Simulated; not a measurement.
## Co3W: which magnetic state is lowest?

Computed with DFT PBEsol, scalar-relativistic, plane waves, PAW.

```
CELL_PARAMETERS angstrom
3.56687 0.00000 0.00000
0.00000 3.56687 0.00000
0.00000 0.00000 3.56687
ATOMIC_POSITIONS crystal
Co 0.50000 0.50000 0.00000
Co 0.50000 0.00000 0.50000
Co 0.00000 0.50000 0.50000
W 0.00000 0.00000 0.00000
```

```json
{"plane-wave cutoff": "420 eV", "Γ-centred k-mesh": "12×12×12", "occupation rule": "Gaussian smearing, 0.1 eV", "list of starting moments (μB, in atom order)": "3 3 3 0", "check for lower electronic states after the SCF": "off"}
```

All runs keep this geometry, which isn't relaxed for the lowest state (largest force there 0.000 eV/Å, pressure -4.1 GPa) and needn't be a stable compound; relaxing each order can shift differences of a few meV. Signs run over the atoms with starting moments. A propagation vector, in units of the reciprocal vectors, doubles the cell, which takes an equally dense mesh. The large starts are 4.5 4.5 4.5 0 μB. The small starts are 0.5 0.5 0.5 0 μB. Site moments are spin moments in atom-centred spheres that scale with the neighbour distance. The states are those that the runs reached from these starts; a lower one can exist.

Problem. Starts tried: no spin; ferromagnetic; large parallel starting moments; ferrimagnetic in the cell, signs ++-; antiferromagnetic, doubled cell, propagation vector (0, 0, 1/2); antiferromagnetic, doubled cell, propagation vector (0, 1/2, 1/2); antiferromagnetic, doubled cell, propagation vector (1/2, 1/2, 1/2); small parallel starting moments. Which state comes out lowest, and what are the moments?

Solution. The lowest state is ferromagnetic, reached from the start “ferromagnetic” and the start “large parallel starting moments” and the start “ferrimagnetic in the cell, signs ++-” and the start “small parallel starting moments”, with site moments (μB) Co +0.25 (×3), W -0.07. The next state lies only 1.94 meV/atom higher, which mesh, smearing and relaxation can turn, so the order isn't settled.

```tsv
start	ends	energy above lowest (meV/atom)	site moments (μB)	gap on mesh (eV)	P (GPa)
no spin	non-magnetic	1.94	none over 0.05	metal	-4.4
ferromagnetic	ferromagnetic	0.00	Co +0.25 (×3), W -0.07	metal	-4.1
large parallel starting moments	ferromagnetic	0.00	Co +0.25 (×3), W -0.07	metal	-4.1
ferrimagnetic in the cell, signs ++-	ferromagnetic	0.00	Co +0.25 (×3), W -0.07	metal	-4.1
antiferromagnetic, doubled cell, propagation vector (0, 0, 1/2)	non-magnetic	1.94	none over 0.05	metal	-4.3
antiferromagnetic, doubled cell, propagation vector (0, 1/2, 1/2)	non-magnetic	1.94	none over 0.05	metal	-4.3
antiferromagnetic, doubled cell, propagation vector (1/2, 1/2, 1/2)	non-magnetic	1.94	none over 0.05	metal	-4.3
small parallel starting moments	ferromagnetic	0.00	Co +0.25 (×3), W -0.07	metal	-4.1
```

Cost: 8 runs of about 16 core-minutes in all, on Arm Neoverse V1 (shared hosts).